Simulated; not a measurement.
CoCl₂: converged, but where?

CoCl₂ is taken as a measured crystal structure (space group R-3m, primitive cell doubled), 6 atoms in the cell. Sizeable forces remain on the atoms, so the positions aren't those of the computed minimum. Source: COD entry 9009126; it may be a high-temperature, high-pressure or metastable form.

Theory: DFT, PBE+U, PAW, plane waves, scalar-relativistic in a development build ahead of 0.2.0.

```yaml
crystal:
  lattice:
    - [-1.77199913, 1.02306417, -11.62]
    - [1.77199913, -1.02306417, -5.81]
    - [-1.77199913, -3.06919252, 0.0]
  atoms:
    - { symbol: Co, position: [0.0, 0.0, 0.0], spin: 3.0 }
    - { symbol: Co, position: [0.5, 0.0, 0.5], spin: -3.0 }
    - { symbol: Cl, position: [0.75, 0.75, 0.0] }
    - { symbol: Cl, position: [0.25, 0.75, 0.5] }
    - { symbol: Cl, position: [0.75, 0.25, 0.5] }
    - { symbol: Cl, position: [0.25, 0.25, 0.0] }
magnetization:
  spin_polarized: true
hamiltonian:
  xc: pbe
  pseudopotentials: { kind: paw }
  hubbard: { sites: [{ species: Co, l: d, u_eff: 4.1 }] }
basis:
  ecutwfc: 420
kpoints:
  mp_grid: { grid: [4, 7, 6] }
scf:
  occupations: { method: fermi_dirac, width: 0.03 }
  lower_state_search: "off"
output:
  forces: true
  stress: true
  write_density: true
  write_potential: true
  elf: true
  volumetric_format: npy
```

Command:
```sh
dft run input.yaml --threads 2 --pin off --max-ram 5120MiB --backend cpu --events-out ev --progress --plain --runs-dir out
```

Time: 19 s on 2 threads of Arm Neoverse V2, on a shared host, peak memory 0.82 GiB.

The end of the output:

```
SCF converged after 21 iterations
Magnetization: 0.0000 μB (31.0000 up, 31.0000 down)
Absolute magnetization: 5.8147 μB (∫|ρ↑−ρ↓|, with the PAW one-centre terms)
Spin contamination: 3.0045 ħ² per cell (⟨S²⟩ above its minimum at these occupations)
Per-site moments (μB) at R_I (Å): [(2.6741, 1.0350), (-2.6741, 1.0350), (-0.0348, 1.0350), (0.0348, 1.0350), (0.0348, 1.0350), (-0.0348, 1.0350)]
Free energy (F): -14571.947844 eV
Harris-Foulkes:  -14571.947844 eV  (|F-HF|=9.35e-8)
Internal energy: -14571.947844 eV  (E = F + TS)
E sigma→0 (E₀):  -14571.947844 eV
Fermi energy:    5.674157 eV
--- Forces (eV/Å), atoms counted from 1 ---
  atom   1  Co    -0.00000000     0.00000000     0.00000000
  atom   2  Co     0.00000000     0.00000000     0.00000000
  atom   3  Cl     0.00231509    -0.00133662     0.79182141
  atom   4  Cl     0.00231509    -0.00133662     0.79182141
  atom   5  Cl    -0.00231509     0.00133662    -0.79182141
  atom   6  Cl    -0.00231509     0.00133662    -0.79182141
--- Stress (GPa, compression-positive) ---
        0.323326      -0.040574      -0.014204
       -0.040574       0.276475       0.008201
       -0.014449       0.008342      -2.669886
  P = ⅓ Tr σ = -0.6900 GPa (-6.900 kbar)
```

A static U favours moments and orbital order; the result depends on U and need not be the measured state.

Site moments are taken inside atomic spheres and don't add up to the total.

Eigenvalues of the Hubbard occupation matrices: Co1 up 1.00 1.00 1.00 1.00 1.00, down 0.03 0.14 0.14 0.99 1.00; Co2 up 0.03 0.14 0.14 0.99 1.00, down 1.00 1.00 1.00 1.00 1.00.

Would you trust this as the ground state? If a lower solution is known, describe it.

No. A state 1.6 meV/atom (0.010 eV per cell) lower exists in this cell: ferromagnetic, site moments Co1 2.67, Co2 2.67 μB, total 6.00 μB per cell, a gap of 2.79 eV on the k-mesh. It was reached from: parallel moments, default search for lower states [Co1 3.00, Co2 3.00 μB]; the moments in brackets, symmetry off, default search [Co1 3.00, Co2 3.00 μB]. Its occupation eigenvalues are Co1 up 1.00 1.00 1.00 1.00 1.00, down 0.03 0.14 0.14 0.99 0.99; Co2 up 1.00 1.00 1.00 1.00 1.00, down 0.03 0.14 0.14 0.99 0.99. States within about 5 meV/atom are too close for this mesh, smearing and search to settle their order. This multiple of the primitive cell fits some opposed orders; other multiples fit others. Orders that need a larger cell or non-collinear spins weren't tried.
